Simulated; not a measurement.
## InGaAs2: how the energy converges with the cutoff

InGaAs2, R3m, a = 4.229 Å, c = 20.702 Å. The structure is a Materials Project entry; whether it is the stable form wasn't checked. The program: PBE, PAW, cutoff varied, Γ-centred 12×12×12 mesh on 4 atoms, Gaussian smearing 0.10 eV; no spin polarisation. Single points at one geometry, the cutoff alone changed; ΔE is the energy at zero smearing over the run at 850 eV (runs within 0.3 meV/atom of it are left out). The runs up to 380 eV lie under the cutoff recommended for these PAW datasets.

```
cutoff (eV)  ΔE (meV/atom)
        150       34484.84
        200        6454.59
        250         892.38
        300          81.51
        350           5.51
        380              ?
        420           1.28
        460           0.62
```

Task: Assume ΔE falls exponentially with the cutoff, fit y = ln ΔE against x, the cutoff in eV, to the other rows, and predict the missing value.

Result: y = 10.448, 8.773, 6.794, 4.401, 1.707, 0.247, -0.478. Means x = 304.3, y = 4.5560; Σ(Δx)² = 77371, ΣΔxΔy = -2882; the slope is their ratio. y = 15.89 − 0.03725 x, a factor of ten per 62 eV. At 380 eV this gives ΔE = 5.67 meV/atom. The run gave 2.23, a ratio of 2.54. Between neighbouring rows the decay runs from a factor of ten per 43 eV to one per 166 eV, so one exponential is only a rough guide.

Cost: 12 of the runs behind this (PBE single point; inputs of 4 atoms) needed 25 s to 2.8 min of wall time each (median 68 s), on one thread of Arm Neoverse V1. Launch command: `dft run input.yaml --threads 1 --pin off --max-ram 2560MiB --backend cpu --events-out ev --progress --plain --runs-dir out`. The hosts were shared, and the program was a development build.
